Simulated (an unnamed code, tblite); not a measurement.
SF6: GFN1-xTB, run from Python

These are simulated results from tblite 0.8.0, not measurements. The cell began as a database structure and was relaxed with r2SCAN+rVV10 in plane waves (unnamed code). All runs are without spin polarisation.

The symmetry is Im-3m (No. 229, cubic); conventional cell a = 5.704 Å, 13.26 Å³ an atom. S has 6 F at 1.57 Å; F has 1 S at 1.57 Å.

tblite solves periodic systems at the zone centre alone, so the script builds a cluster of 2×2×2 conventional cells (112 atoms), which folds in a coarse mesh of k points.

run.py reads:

```python
import json
from ase import Atoms
from ase.build import make_supercell
from ase.units import Bohr, GPa, Hartree
from tblite.interface import Calculator

atoms = Atoms(['S', 'F', 'F', 'F', 'F', 'F', 'F'],
              cell=[[-2.8521444, 2.8521444, 2.8521444], [2.8521444, -2.8521444, 2.8521444], [2.8521444, 2.8521444, -2.8521444]],
              scaled_positions=[[0.0, 0.0, 0.0], [0.724255899, 0.724255899, 0.0], [0.275744101, 0.275744101, 0.0], [0.0, 0.275744101, 0.275744101], [0.0, 0.724255899, 0.724255899], [0.724255899, 0.0, 0.724255899], [0.275744101, 0.0, 0.275744101]],
              pbc=True)
cluster = make_supercell(atoms, [[0, 2, 2], [2, 0, 2], [2, 2, 0]])
calc = Calculator('GFN1-xTB', cluster.numbers, cluster.positions / Bohr, lattice=cluster.cell[:] / Bohr, periodic=cluster.pbc)
calc.set('temperature', 0.02 / Hartree)
calc.set('max-iter', 150)
res = calc.singlepoint()
levels = res.get('orbital-energies') * Hartree
nv = round(res.get('orbital-occupations').sum() / 2)
cells = len(cluster) // len(atoms)
out = {'energy_per_cell': res.get('energy') * Hartree / cells, 'homo': levels[nv - 1], 'lumo': levels[nv],
       'stress': (-res.get('virial') * Hartree / cluster.get_volume() / GPa).tolist(), 'charges': res.get('charges')[:len(atoms)].tolist(), 'electrons': 2 * nv / cells}
json.dump(out, open('results.json', 'w'))
for key, value in out.items():
    print(key, value)
```

Command: `python run.py`.

What it printed:

```
------------------------------------------------------------
  cycle        total energy    energy error   density error
------------------------------------------------------------
      1     -527.7878472340  -5.2807418E+02   7.5316575E-01
      2     -528.4040796309  -6.1623240E-01   7.8853553E-01
      3     -542.9230999910  -1.4519020E+01   3.7968018E-01
      4     -550.3070078550  -7.3839079E+00   2.3391405E-02
      5     -550.1770693109   1.2993854E-01   4.4015856E-02
      6     -550.3154742785  -1.3840497E-01   5.2810024E-03
      7     -550.3165132706  -1.0389921E-03   1.4554191E-03
      8     -550.3165796515  -6.6380935E-05   2.8946215E-04
      9     -550.3165792523   3.9920837E-07   1.0495099E-04
     10     -550.3165799454  -6.9305634E-07   3.5107783E-05
     11     -550.3165800230  -7.7623099E-08   1.6716006E-06
------------------------------------------------------------

energy_per_cell -935.9298059134682
homo -16.473097123025912
lumo -11.315751437098314
stress [[5.1692035051433285, 2.2306191141049703e-07, 2.230619119853661e-07], [2.23061911435496e-07, 5.169203505143007, 2.230619354810823e-07], [2.230619117408075e-07, 2.2306193540017173e-07, 5.169203505143187]]
charges [0.6665298640937494, -0.11108835774597559, -0.11108840422536037, -0.11108840422534705, -0.1110883577459767, -0.11108835774597958, -0.11108840422535993]
electrons 48.0
```

The cycle table is in hartree for the whole cluster, and the lines after it are in eV (the energy for one cell). The printed stress is in GPa and positive in compression, and the pressure is its mean diagonal.

GFN1-xTB gives a gap of 5.16 eV. On the same cell, plane-wave PBE (unnamed code, 6×6×6 k points and the special points) gives a gap of 6.42 eV and r2SCAN a gap of 7.34 eV; on shared hosts these took about 3.8 and 8.8 core-seconds on the 7-atom cell. Semilocal gaps usually lie below measured ones. xTB was fitted to molecules, so gaps, charges and pressures of solids can be far off, and the gap also depends on the size of the cluster.

The same script was run on cells scaled at fixed shape and fractional coordinates:

```tsv
volume (Å³/atom)	energy (meV/atom)	pressure (GPa, positive in compression)	gap (eV)
11.67	127.2	22.29	7.28
12.46	42.5	12.35	6.10
13.26	0.0	5.17	5.16
14.05	-12.0	-0.08	4.39
14.85	-1.5	-3.95	3.76
```

A Birch-Murnaghan fit puts the minimum at 14.04 Å³/atom, 5.9 % above the given cell, with a bulk modulus of 79.5 GPa at fixed shape.

xTB was fitted mostly to molecules, and a small cluster samples few k points, so gaps, pressures and kinks along a curve can be far from a solid's.
